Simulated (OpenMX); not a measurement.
# TePt under changes of volume

One of the cells (22.651 Å³/atom); the others are scaled copies at fixed shape and fractional positions:

```
Pt Te
1.0
     1.98157    1.14406    6.66103
    -1.98157    1.14406    6.66103
     0.00000   -2.28812    6.66103
Pt Te
2 2
Direct
  0.12967 0.12967 0.12967
  0.87033 0.87033 0.87033
  0.40200 0.40200 0.40200
  0.59800 0.59800 0.59800
```

- Program: OpenMX 3.8.5
- Functional: PBE
- Potentials or basis: OpenMX 2013 PBE set, Pt7.0-s3p2d2, Te7.0-s3p2d2, fixed grid of 45 × 45 × 45 points
- k mesh: 9 × 9 × 9
- Occupations: fermi-dirac, width 0.05 eV
- Spin: no spin polarisation

| volume (Å³/atom) | energy over the lowest point (meV/atom) | largest force (eV/Å) |
| --- | --- | --- |
| 21.292 | 214.07 | 2.215 |
| 21.745 | ? | ? |
| 22.198 | 104.42 | 1.517 |
| 22.651 | 65.54 | 1.216 |
| 23.104 | 35.93 | 0.952 |
| 23.557 | 14.42 | 0.682 |
| 24.010 | 0.00 | 0.597 |

Question: What does the run at 21.745 Å³/atom give?

Answer: Energy over the lowest point 153.54 meV/atom; largest force 1.844 eV/Å.

Worked out: A Birch-Murnaghan fit of order 3 (a polynomial in V^(-2/3)) to the other rows has no minimum within the range. It gives 153.44 meV/atom at 21.745 Å³/atom, against the run's 153.54.

Energies are extrapolated to zero smearing.

Caveats: the basis has few d functions beyond the semicore shells, which can make volumes several per cent too large; the basis of atomic orbitals isn't converged, which shifts pressures, moduli and gaps; forces of over 1 eV/Å show positions far from the minimum, so gaps and moduli don't describe the material at rest (some runs).

Timing: 7 timed runs behind this (PBE single point; inputs of 4 atoms) needed 4.9 to 5.4 min of wall time each (median 5.3 min), on one thread of Arm Neoverse N1. Launch command: `openmx TePt.dat -nt 1 > TePt.std`. The hosts were shared with other jobs.
